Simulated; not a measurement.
Space group P6/mmm (No. 191). a = 5.854 Å, b = 5.854 Å, c = 4.608 Å, α = 90.00°, β = 90.00°, γ = 120.00°
```csv
atom,site,symmetry,x,y,z
Ba,1a,6/mmm,0.0000,0.0000,0.0000
Au,2c,-6m2,0.3333,0.6667,0.0000
Au,3g,mmm,0.5000,0.0000,0.5000
```

Equation of state of this BaAu₅ structure (not necessarily the ground state), with shape and atoms relaxed at each volume where symmetry leaves them free. It has no gap at any of these volumes. The calculation used an electronic-structure code, DFT PBE, scalar-relativistic, plane waves, PAW.

Settings: cutoff 420 eV, Γ-centred mesh 9×9×8 on the computed 6-atom cell, Gaussian smearing of 0.10 eV; no spin polarisation.

```
V (Å³/atom) E − E(largest V) (meV/atom) P (GPa)
     20.055                        90.64    14.95
     20.739                        37.89     9.93
     21.422                         4.64     5.82
     22.106                       -12.63     2.51
     22.790                       -17.47    -0.01
     23.473                       -13.05    -2.12
     24.157                         0.00    -3.90
```

Fit a third-order Birch–Murnaghan equation to E(V).

V0 = 22.77 Å³/atom, B0 = 77 GPa, B0' = 6.8.

Spin-orbit coupling is left out, which matters for the bands of heavy elements.

Wall times with 6 atoms in the input, where recorded: PBE fixed-volume relaxation (6 runs), 73 s to 2.4 min each; PBE cell relaxation, 3.8 min. They ran on one thread of Intel Xeon Platinum 8375C (Ice Lake). Each time covers all that its run computed. The hosts were shared, and the program was a development build.
